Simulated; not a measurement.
# KCl: the effect of functional

Crystal: KCl.

```
K Cl
1.0
     3.78731    0.00000    0.00000
     0.00000    3.78731    0.00000
     0.00000    0.00000    3.78731
K Cl
1 1
Direct
  0.00000 0.00000 0.00000
  0.50000 0.50000 0.50000
```

Measurements of this composition are mostly on another form, of space group No. 225.

The cell isn't the ideal one: volume scaled by 0.96.

Alike in all runs:

| Quantity | Value |
| --- | --- |
| Program | unnamed code |
| Task | single point |
| Potentials or basis | all-electron LAPW, scalar-relativistic |
| Basis error allowed | 0.001 eV/atom |
| k mesh | 7 × 7 × 7 |
| Occupations | fermi-dirac, width 0.05 eV |
| Spin | no spin polarisation |

| functional | cutoff | gap on the mesh (eV) | pressure (GPa) |
| --- | --- | --- | --- |
| LDA | 128 eV (chosen from the basis error) | ? | ? |
| PBEsol | 129 eV (chosen from the basis error) | 4.81 | -0.8 |
| r2SCAN | 129 eV (chosen from the basis error) | 5.76 | -0.3 |

Q: What does the run with functional LDA give?

A: gap on the mesh 4.56 eV; pressure -2.6 GPa.

Caveats: an odd mesh through Γ misses points on the zone boundary, where band edges often lie.

Runs at the PBE level aren't shown here.

Wall-clock times with 2 atoms in the input: PBEsol single point, 3.7 s; LDA single point, 3.8 s; r2SCAN single point, 5.8 s. They ran on one thread of Arm Neoverse V1. This isn't a like-for-like benchmark. The hosts were shared with other jobs. The program was a development build.
